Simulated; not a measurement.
Level of theory: DFT PBE, scalar-relativistic, plane waves, PAW. Settings: cutoff 420 eV, Γ-centred meshes spaced at most about 0.3 Å⁻¹, and about 0.25 Å⁻¹ or finer for metals (2π included), Gaussian smearing. No spin polarisation.

Each guess is relaxed in cell and atoms at zero pressure, on a coarse mesh first where it starts far from rest and then on a converged one. The steps can't lower the symmetry of the start, but it can rise. Energies are static (0 K, no zero-point motion).

Two unrelaxed guesses for Hf₃AlN:

A.

```
CELL_PARAMETERS angstrom
4.54336 0.00000 0.00000
-2.27168 3.93466 0.00000
0.00000 0.00000 5.49151
ATOMIC_POSITIONS crystal
Hf 0.83719 0.16281 0.01328
Hf 0.83719 0.67437 0.01328
Hf 0.32563 0.16281 0.01328
Al 0.33333 0.66667 0.63815
N 0.66667 0.33333 0.80462
```

B.

```
CELL_PARAMETERS angstrom
5.05431 0.00000 0.00000
-2.52715 4.37716 0.00000
0.00000 0.00000 4.29532
ATOMIC_POSITIONS crystal
Hf 0.50000 0.00000 0.50000
Hf 0.00000 0.50000 0.50000
Hf 0.50000 0.50000 0.50000
Al 0.00000 0.00000 0.00000
N 0.00000 0.00000 0.50000
```

Question: Which guess leads to the lower structure, and by how much?

Answer: A ends lower, by 0.66 eV/atom. A: P3m1 at 19.6 Å³/atom → P-6m2 at 17.8 Å³/atom; B: P6/mmm at 19.0 Å³/atom → P6/mmm at 18.9 Å³/atom. Counting Al or Hf atoms around N (for each partner element, those within 1.25 times its shortest distance or 1.15 times the sum of covalent radii, where it is the nearest in units of that sum or under 1.3; a plus sign parts groups by distance over the sum of covalent radii), the end of A has N 6 and the end of B has N 2+6. End of A. Conventional cell: a = 5.912 Å, c = 2.940 Å. Hf has 2 N at 2.25 Å, 6 Hf at 2.94–2.96 Å and 4 Al at 3.30 Å; Al has 2 Al at 2.94 Å and 12 Hf at 3.30 Å; around N lie 6 Hf at 2.25 Å. End of B. Conventional cell: a = 5.610 Å, c = 3.462 Å. Hf is surrounded by 4 Hf at 2.81 Å, 2 N at 2.81 Å, 4 Al at 3.30 Å and 2 Hf at 3.46 Å; Al has 2 N at 1.73 Å, 12 Hf at 3.30 Å and 2 Al at 3.46 Å; N is surrounded by 2 Al at 1.73 Å and 6 Hf at 2.81 Å.

Ends held by symmetry can be saddle points. Neither end is the lowest form computed: that has space group Cmcm (No. 63), is reached from a Materials Project cell and lies 0.60 eV/atom below the better end. These runs have no spin–orbit coupling, which can matter for Hf. Some candidate types were left out of the draw beforehand, so a known form may be missing.
